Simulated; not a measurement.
A run of the program is set up as follows.

File input.yaml:

```yaml
crystal:
  lattice:
    - [4.982, 0.0, 0.0]
    - [0.0, 4.982, 0.0]
    - [0.0, 0.0, 6.963]
  atoms:
    - { symbol: Si, position: [0.79897, 0.20103, 0.75] }
    - { symbol: Si, position: [0.70103, 0.70103, 0.5] }
    - { symbol: Si, position: [0.20103, 0.79897, 0.25] }
    - { symbol: Si, position: [0.29897, 0.29897, 0.0] }
    - { symbol: O, position: [0.10347, 0.23989, 0.82187] }
    - { symbol: O, position: [0.26011, 0.60347, 0.07187] }
    - { symbol: O, position: [0.89653, 0.76011, 0.32187] }
    - { symbol: O, position: [0.73989, 0.39653, 0.57187] }
    - { symbol: O, position: [0.60347, 0.26011, 0.92813] }
    - { symbol: O, position: [0.76011, 0.89653, 0.67813] }
    - { symbol: O, position: [0.39653, 0.73989, 0.42813] }
    - { symbol: O, position: [0.23989, 0.10347, 0.17813] }
hamiltonian:
  xc: rpbe
  pseudopotentials: { kind: paw }
  dispersion: d3bj
kpoints:
  mp_grid: { grid: [6, 6, 4] }
scf:
  occupations: { method: fermi_dirac, width: 0.05 }
output:
  forces: true
  stress: true
  eigenvalues: true
relax:
  f_tol: 0.01
  max_steps: 40
  cell: { stress_tol: 0.05 }
```

Potentials or basis: built-in PAW.

Command:

```console
$ dft run input.yaml --threads 4 --pin off --max-ram 11264MiB --backend cpu --events-out ev --progress --plain --runs-dir out
```

Question: What does it give for the band gap on the k mesh?

Answer: 5.95 eV, direct.

Question: Predict the relaxed volume.

Answer: 12.48 Å³/atom.

Question: Estimate the relaxed cell.

Answer: a = 4.793 Å, b = 4.793 Å, c = 6.520 Å, α = 90.00°, β = 90.00°, γ = 90.00°.

Question: What does it give for the space group after relaxing (to 0.05 Å)?

Answer: P4_12_12 (No. 92).

The path:
```
step  energy change (eV)  largest force (eV/Å)  volume (Å³)
   1              0.0000                0.5244       172.82
   2             -0.0597                0.4042       173.47
   3             -0.1594                0.2232       171.96
   4             -0.2197                0.2824       168.01
   5             -0.3509                0.0310       156.74
   6             -0.3617                0.0503       154.79
   7             -0.3697                0.0080       152.96
   8             -0.3700                0.0003       152.90
   9             -0.3403                0.0005       152.90
  10             -0.3538                0.0097       149.75
  11             -0.3443                0.0097       149.75
  12             -0.3442                0.0018       149.79
  13             -0.3443                0.0018       149.79
```

Caveat: the plane-wave basis is chosen anew once the cell has moved, so the energies of steps on either side of that aren't comparable; the pressure holds a Pulay correction of +0.5 GPa for the finite cutoff; the volume moved by -13 % from the deposited cell, more than functionals usually miss; the PAW data sets come from PBE, with cores solved anew for the run's functional, which leaves a small shift of forces and pressure. A k mesh can miss the band edges.

A run of the RPBE+D3(BJ) cell relaxation behind this (12 atoms in its input) took 88 s (wall time) on 4 threads of Arm Neoverse V1, with a peak memory of 0.51 GiB. The host was shared with other jobs. The program was a development build.
